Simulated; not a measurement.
Input and command of a plane-wave DFT calculation:

```yaml
crystal:
  lattice:
    - [3.290518648, 0.0, 0.0]
    - [-1.645259324, 2.8496727408, 0.0]
    - [0.0, 0.0, 16.5195601387]
  atoms:
    - { symbol: Se, position: [0.3333333333, 0.6666666667, 0.8971077561] }
    - { symbol: Se, position: [0.3333333333, 0.6666666667, 0.1028922439] }
    - { symbol: Mo, position: [0.0, 0.0, 0.0] }
basis:
  ecutwfc: 420
kpoints:
  mp_grid: { grid: [6, 6, 2] }
hamiltonian:
  xc: pbesol
scf:
  occupations: { method: gaussian, width: 0.1 }
output:
  forces: true
  stress: true
  eigenvalues: true
relax:
  adjacent_minimum: "off"
  f_tol: 0.05
  max_steps: 60
  cell: { stress_tol: 0.5 }
```

```bash
dft run input.yaml --threads 1 --pin off --max-ram 2560MiB --backend cpu --events-out ev --progress --plain --runs-dir out
```

Processor: Intel(R) Xeon(R) Platinum 8375C CPU @ 2.90GHz (Ice Lake), 1 thread, on a host shared with other jobs.

Task: How long does it run, and how much memory does it take?

Result: About 23 s on 1 thread of Intel(R) Xeon(R) Platinum 8375C CPU @ 2.90GHz (Ice Lake), on a shared host, peak memory 0.45 GiB. It solves 28 bands at 14 k points (the mesh reduced by the symmetry that the task leaves, which can be less than the crystal's) with about 2995 plane waves (on the last cell), in 35 SCF iterations over 5 ionic steps.
